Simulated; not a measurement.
Y8O8F7: nudged elastic band, vacancy jump

Theory: DFT PBE, scalar-relativistic, plane waves, PAW. Cutoff 420 eV, Γ-centred 4×4×4 k-points, Gaussian smearing of 0.05 eV. No spin polarisation.

3 inner image(s), climbing default, force tolerance 0.05 eV/Å, at most 60 iterations, fixed cell.

Time: 24 min on 4 threads of Arm Neoverse V2, on a shared host, peak memory 4 GiB.

Command:
```bash
dft run input.yaml --threads 4 --pin off --max-ram 9216MiB --backend cpu --events-out ev --progress --plain --runs-dir out
```

Input:
```yaml
crystal:
  lattice:
    - [0.0, 7.7195647407, 0.0]
    - [7.7195647407, 0.0, 0.0]
    - [-3.8597823704, -3.8597823704, -5.499724103]
  atoms:
    - { symbol: "Y", position: [0.6430957864, 0.89502939, 0.29005878] }
    - { symbol: "Y", position: [0.1469629935, 0.89502939, 0.29005878] }
    - { symbol: "Y", position: [0.6462728283, 0.3962747608, 0.2925495217] }
    - { symbol: "Y", position: [0.1462766933, 0.3962747608, 0.2925495217] }
    - { symbol: "Y", position: [0.1037252392, 0.8537271717, 0.7074504783] }
    - { symbol: "Y", position: [0.60497061, 0.8569042136, 0.70994122] }
    - { symbol: "Y", position: [0.1037252392, 0.3537233067, 0.7074504783] }
    - { symbol: "Y", position: [0.60497061, 0.3530370065, 0.70994122] }
    - { symbol: O, position: [0.7498283762, 0.7501716238, 0.5] }
    - { symbol: O, position: [0.2501716238, 0.7501716238, 0.5] }
    - { symbol: O, position: [0.7498283762, 0.2498283762, 0.5] }
    - { symbol: O, position: [0.2501716238, 0.2498283762, 0.5] }
    - { symbol: O, position: [-0.0044120472, -0.0044120472, 0.4911759056] }
    - { symbol: O, position: [0.5, 0.0, 0.5] }
    - { symbol: O, position: [0.0, 0.5, 0.5] }
    - { symbol: O, position: [0.5044120472, 0.5044120472, 0.5088240944] }
    - { symbol: F, position: [0.2498757239, 0.7498757239, -0.0002485522] }
    - { symbol: F, position: [0.7501242761, 0.2501242761, 0.0002485522] }
    - { symbol: F, position: [0.25, 0.25, 0.0] }
    - { symbol: F, position: [-0.0010788953, -0.0010788953, 0.0] }
    - { symbol: F, position: [0.5010788953, -0.0010788953, 0.0] }
    - { symbol: F, position: [-0.0010788953, 0.5010788953, 0.0] }
    - { symbol: F, position: [0.5010788953, 0.5010788953, 0.0] }
basis:
  ecutwfc: 420
kpoints:
  mp_grid: { grid: [4, 4, 4] }
hamiltonian:
  xc: pbe
scf:
  occupations: { method: gaussian, width: 0.05 }
output:
  forces: true
neb:
  images: 3
  f_tol: 0.05
  max_iterations: 60
  order_check: false
  final_atoms:
    - { symbol: "Y", position: [0.6462755385, 0.8962723552, 0.292551077] }
    - { symbol: "Y", position: [0.1450286843, 0.8930942621, 0.2900573686] }
    - { symbol: "Y", position: [0.6462755385, 0.3962787218, 0.292551077] }
    - { symbol: "Y", position: [0.1450286843, 0.3969631065, 0.2900573686] }
    - { symbol: "Y", position: [0.1069057379, 0.8549713157, 0.7099426314] }
    - { symbol: "Y", position: [0.6030368935, 0.8549713157, 0.7099426314] }
    - { symbol: "Y", position: [0.1037276448, 0.3537244615, 0.707448923] }
    - { symbol: "Y", position: [0.6037212782, 0.3537244615, 0.707448923] }
    - { symbol: O, position: [0.7544120746, 0.7544120746, 0.5088241492] }
    - { symbol: O, position: [0.25, 0.75, 0.5] }
    - { symbol: O, position: [0.75, 0.25, 0.5] }
    - { symbol: O, position: [0.2455879254, 0.2455879254, 0.4911758508] }
    - { symbol: O, position: [0.0001714814, -0.0001714814, 0.5] }
    - { symbol: O, position: [0.4998285186, -0.0001714814, 0.5] }
    - { symbol: O, position: [0.0001714814, 0.5001714814, 0.5] }
    - { symbol: O, position: [0.4998285186, 0.5001714814, 0.5] }
    - { symbol: F, position: [0.248921015, 0.751078985, 0.0] }
    - { symbol: F, position: [0.751078985, 0.248921015, 0.0] }
    - { symbol: F, position: [0.248921015, 0.248921015, 0.0] }
    - { symbol: F, position: [-0.248921015, -0.248921015, 0.0] }
    - { symbol: F, position: [0.5001251832, 0.0001251832, 0.0002503665] }
    - { symbol: F, position: [-0.0001251832, 0.4998748168, -0.0002503665] }
    - { symbol: F, position: [0.5, 0.5, 0.0] }
```

Output (its end):
```
...
    - { symbol: O, position: [0.7538728389105419, 0.753465658249884, 0.5064800316211341] }
    - { symbol: O, position: [0.2482162724565797, 0.7482162702752038, 0.4999999939340238] }
    - { symbol: O, position: [0.7508612426275518, 0.2508612415536564, 0.4999999930033617] }
    - { symbol: O, position: [0.24698562544582622, 0.24739280491183174, 0.4935199641649587] }
    - { symbol: O, position: [-0.00386926696689327, -0.003462142960719894, 0.4935237353883208] }
    - { symbol: O, position: [0.5017829483045358, 0.0017829470791939639, 0.49999999793113625] }
    - { symbol: O, position: [-0.0008613620044211345, 0.4991386363482204, 0.49999999262058714] }
    - { symbol: O, position: [0.5030141192927021, 0.5026069942488363, 0.5064762611293058] }
    - { symbol: F, position: [0.24437234540927807, 0.7553327396568006, -0.0005027378068707435] }
    - { symbol: F, position: [0.7558354875068691, 0.24487509676704136, 0.0005027591873416603] }
    - { symbol: F, position: [0.24928995416732555, 0.2492899575279092, -5.775903174966851e-10] }
    - { symbol: F, position: [-0.12500498025741155, -0.12500496717563267, -1.252564047505758e-8] }
    - { symbol: F, position: [0.5056330755426836, -0.005326124335573962, 0.0005051184842426858] }
    - { symbol: F, position: [-0.005831224723808836, 0.5051279713346687, -0.0005050887710550814] }
    - { symbol: F, position: [0.5007010993585775, 0.5007010995208686, 9.275582082142726e-9] }
```

The calculation finished and met its thresholds.

Final band:

```csv
image,s (Å),ΔE (eV)
0,0.000,0.000
1,0.758,0.183
2,1.517,0.782
3,2.275,0.183
4,3.033,0.000
```

Highest image over the start 0.782 eV, over the end 0.782 eV. The order of the saddle wasn't checked, and a path that keeps a symmetry can read too high.

By iteration:

| iteration | largest band force component (eV/Å) | highest image (eV) |
| --- | --- | --- |
| 1 | 1.136 | 0.925 |
| 2 | 0.680 | 0.858 |
| 3 | 0.158 | 0.788 |
| 4 | 0.092 | 0.785 |
| 5 | 0.058 | 0.783 |
| 6 | 0.024 | 0.782 |

Images of the last band (Å, true forces in eV/Å):

```xyz
23
Lattice="0.000 7.720 0.000 7.720 0.000 0.000 -3.860 -3.860 -5.500" Properties=species:S:1:pos:R:3:forces:R:3 pbc="T T T" image=0 dE_eV=0.0000
Y     5.790    3.845   -1.595    0.000    0.005    0.010
Y     5.790    0.015   -1.595    0.000   -0.005    0.010
Y     1.930    3.860   -1.609    0.000    0.011   -0.009
Y     1.930    0.000   -1.609    0.000   -0.011   -0.009
Y     3.860   -1.930   -3.891   -0.011    0.000    0.009
Y     3.875    1.930   -3.904   -0.005    0.000   -0.010
Y     0.000   -1.930   -3.891    0.011    0.000    0.009
Y    -0.015    1.930   -3.904    0.005    0.000   -0.010
O     3.861    3.858   -2.750   -0.015    0.015    0.000
O     3.861    0.001   -2.750   -0.015   -0.015    0.000
O    -0.001    3.858   -2.750    0.015    0.015    0.000
O    -0.001    0.001   -2.750    0.015   -0.015    0.000
O    -1.930   -1.930   -2.701    0.000    0.000    0.007
O    -1.930    1.930   -2.750    0.000    0.000    0.000
O     1.930   -1.930   -2.750    0.000    0.000    0.000
O     1.930    1.930   -2.798    0.000    0.000   -0.007
F     5.790    1.930    0.001    0.000    0.000    0.010
F     1.930    5.790   -0.001    0.000    0.000   -0.010
F     1.930    1.930    0.000    0.000    0.000    0.000
F    -0.008   -0.008    0.000   -0.003   -0.003    0.000
F    -0.008    3.868    0.000   -0.003    0.003    0.000
F     3.868   -0.008    0.000    0.003   -0.003    0.000
F     3.868    3.868    0.000    0.003    0.003    0.000
23
Lattice="0.000 7.720 0.000 7.720 0.000 0.000 -3.860 -3.860 -5.500" Properties=species:S:1:pos:R:3:forces:R:3 pbc="T T T" image=1 dE_eV=0.1826
Y     5.792    3.858   -1.611   -0.012   -0.014    0.017
Y     5.761    0.017   -1.607   -0.021   -0.070    0.019
Y     1.936    3.866   -1.617   -0.011   -0.002    0.006
Y     1.947   -0.010   -1.616   -0.024   -0.023   -0.008
Y     3.849   -1.913   -3.884   -0.023   -0.024    0.008
Y     3.877    1.901   -3.892   -0.070   -0.021   -0.019
Y     0.006   -1.923   -3.882   -0.002   -0.011   -0.006
Y    -0.001    1.932   -3.889   -0.014   -0.012   -0.017
O     3.883    3.882   -2.777    0.003    0.012   -0.008
O     3.832   -0.028   -2.750   -0.035   -0.035    0.000
O    -0.003    3.857   -2.750   -0.054   -0.054    0.000
O     0.022    0.023   -2.723    0.012    0.003    0.008
O    -1.909   -1.915   -2.726    0.004    0.015   -0.012
O    -1.941    1.918   -2.750   -0.045   -0.045    0.000
O     1.918   -1.942   -2.750   -0.043   -0.043    0.000
O     1.945    1.951   -2.774    0.015    0.004    0.012
F     5.895    1.954   -0.003    0.040    0.044   -0.023
F     1.954    5.895    0.003    0.044    0.040    0.023
F     1.762    1.762    0.000   -0.169   -0.169    0.000
F    -0.484   -0.484    0.000    0.456    0.456    0.000
F     0.060    3.927   -0.008    0.083    0.005    0.009
F     3.927    0.060    0.008    0.005    0.083   -0.009
F     3.738    3.738    0.000   -0.139   -0.139    0.000
23
Lattice="0.000 7.720 0.000 7.720 0.000 0.000 -3.860 -3.860 -5.500" Properties=species:S:1:pos:R:3:forces:R:3 pbc="T T T" image=2 dE_eV=0.7824
Y     5.798    3.851   -1.621    0.009   -0.008   -0.004
Y     5.746    0.044   -1.623    0.000    0.000    0.000
Y     1.934    3.856   -1.617    0.001   -0.001    0.002
Y     1.939   -0.008   -1.621    0.008   -0.009   -0.004
Y     3.852   -1.921   -3.879   -0.009    0.008    0.004
Y     3.904    1.886   -3.877    0.000    0.000    0.000
Y    -0.004   -1.926   -3.883   -0.001    0.001   -0.002
Y    -0.009    1.938   -3.879   -0.008    0.009    0.004
O     3.862    3.865   -2.785   -0.005   -0.004   -0.005
O     3.846   -0.014   -2.750   -0.006   -0.006    0.000
O     0.007    3.866   -2.750   -0.006   -0.006    0.000
O     0.005    0.002   -2.714   -0.004   -0.005    0.005
O    -1.932   -1.935   -2.714    0.005    0.004    0.005
O    -1.916    1.944   -2.750    0.006    0.006    0.000
O     1.923   -1.937   -2.750    0.006    0.006    0.000
O     1.925    1.928   -2.785    0.004    0.005   -0.005
F     5.833    1.888    0.003   -0.001   -0.002   -0.016
F     1.888    5.833   -0.003   -0.002   -0.001    0.016
F     1.924    1.924    0.000   -0.001   -0.001    0.000
F    -0.965   -0.965    0.000    0.000    0.000    0.000
F    -0.043    3.901   -0.003    0.001    0.002    0.016
F     3.901   -0.043    0.003    0.002    0.001   -0.016
F     3.865    3.865    0.000    0.001    0.001    0.000
23
Lattice="0.000 7.720 0.000 7.720 0.000 0.000 -3.860 -3.860 -5.500" Properties=species:S:1:pos:R:3:forces:R:3 pbc="T T T" image=3 dE_eV=0.1827
Y     5.800    3.842   -1.616    0.023    0.024   -0.008
Y     5.773    0.029   -1.607    0.070    0.021    0.019
Y     1.923    3.853   -1.617    0.002    0.011    0.006
Y     1.931   -0.002   -1.611    0.014    0.012    0.017
Y     3.858   -1.929   -3.889    0.012    0.014   -0.017
Y     3.889    1.913   -3.892    0.021    0.070   -0.019
Y    -0.006   -1.936   -3.882    0.011    0.002   -0.006
Y    -0.017    1.940   -3.884    0.024    0.023    0.008
O     3.839    3.845   -2.774   -0.004   -0.015    0.012
O     3.871    0.011   -2.750    0.045    0.045    0.000
O     0.012    3.872   -2.750    0.043    0.043    0.000
O    -0.015   -0.021   -2.726   -0.015   -0.004   -0.012
O    -1.953   -1.952   -2.723   -0.003   -0.012    0.008
O    -1.902    1.958   -2.750    0.035    0.035    0.000
O     1.933   -1.927   -2.750    0.054    0.054    0.000
O     1.908    1.907   -2.777   -0.012   -0.003   -0.008
F     5.729    1.863    0.008   -0.083   -0.005   -0.009
F     1.863    5.729   -0.008   -0.005   -0.083    0.009
F     2.052    2.052    0.000    0.139    0.139    0.000
F    -1.446   -1.446    0.000   -0.456   -0.456    0.000
F    -0.105    3.836    0.003   -0.040   -0.044    0.023
F     3.836   -0.105   -0.003   -0.044   -0.040   -0.023
F     4.027    4.027    0.000    0.169    0.169    0.000
23
Lattice="0.000 7.720 0.000 7.720 0.000 0.000 -3.860 -3.860 -5.500" Properties=species:S:1:pos:R:3:forces:R:3 pbc="T T T" image=4 dE_eV=0.0000
Y     5.790    3.860   -1.609    0.011    0.000   -0.009
Y     5.775    0.000   -1.595    0.005    0.000    0.010
Y     1.930    3.860   -1.609   -0.011    0.000   -0.009
Y     1.945    0.000   -1.595   -0.005    0.000    0.010
Y     3.860   -1.915   -3.904    0.000   -0.005   -0.010
Y     3.860    1.915   -3.904    0.000    0.005   -0.010
Y     0.000   -1.930   -3.891    0.000   -0.011    0.009
Y     0.000    1.930   -3.891    0.000    0.011    0.009
O     3.860    3.860   -2.798    0.000    0.000   -0.007
O     3.860    0.000   -2.750    0.000    0.000    0.000
O     0.000    3.860   -2.750    0.000    0.000    0.000
O     0.000    0.000   -2.701    0.000    0.000    0.007
O    -1.931   -1.929   -2.750    0.015   -0.015    0.000
O    -1.931    1.929   -2.750    0.015    0.015    0.000
O     1.931   -1.929   -2.750   -0.015   -0.015    0.000
O     1.931    1.929   -2.750   -0.015    0.015    0.000
F     5.798    1.922    0.000    0.003   -0.003    0.000
F     1.922    5.798    0.000   -0.003    0.003    0.000
F     1.922    1.922    0.000   -0.003   -0.003    0.000
F    -1.922   -1.922    0.000    0.003    0.003    0.000
F     0.000    3.860   -0.001    0.000    0.000   -0.010
F     3.860    0.000    0.001    0.000    0.000    0.010
F     3.860    3.860    0.000    0.000    0.000    0.000
```